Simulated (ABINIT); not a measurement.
Crystal: Li2S.

```
S Li
1.0
     0.00000    2.84450    2.84450
     2.84450    0.00000    2.84450
     2.84450    2.84450    0.00000
S Li
1 2
Direct
  0.00000 0.00000 0.00000
  0.75000 0.75000 0.75000
  0.25000 0.25000 0.25000
```

* Program: ABINIT 10.8.3 (patched build)
* Task: relaxation of cell and atoms
* Functional: LDA
* Potentials or basis: PseudoDojo NC SR LDA v0.4.1 standard
* Cutoff: 1007 eV
* k mesh: 6 × 6 × 6
* Occupations: fermi-dirac, width 0.05 eV
* Spin: no spin polarisation

At the start: pressure -2.6 GPa; volume 15.34 Å³/atom.

**Question.** Where does the relaxation end?

**Answer.** Over 5 steps the energy falls by 8.3 meV/atom and the volume is 14.38 Å³/atom (-6.3 %); space group Fm-3m (No. 225, to 0.05 Å).

The path:
```
step  energy change (eV)  largest force (eV/Å)  pressure (GPa)  volume (Å³)
   1              0.0000                0.0000           -2.63        46.03
   2             -0.0057                0.0000           -2.34        45.66
   3             -0.0249                0.0000            0.20        42.96
   4             -0.0250                0.0000           -0.01        43.16
   5             -0.0250                0.0000            0.00        43.14
```

Final structure:
```yaml
crystal:
  lattice:
    - [0.00000, 2.78375, 2.78375]
    - [2.78375, 0.00000, 2.78375]
    - [2.78375, 2.78375, 0.00000]
  atoms:
    - { symbol: S, position: [0.00000, 0.00000, 0.00000] }
    - { symbol: Li, position: [0.75000, 0.75000, 0.75000] }
    - { symbol: Li, position: [0.25000, 0.25000, 0.25000] }
```

Cost: the LDA cell relaxation behind this (3 atoms in its input) took 84 s of wall time on one thread of Arm Neoverse V1. The command was `abinit run.abi > log 2>&1`. The host was shared, so the time is rough.
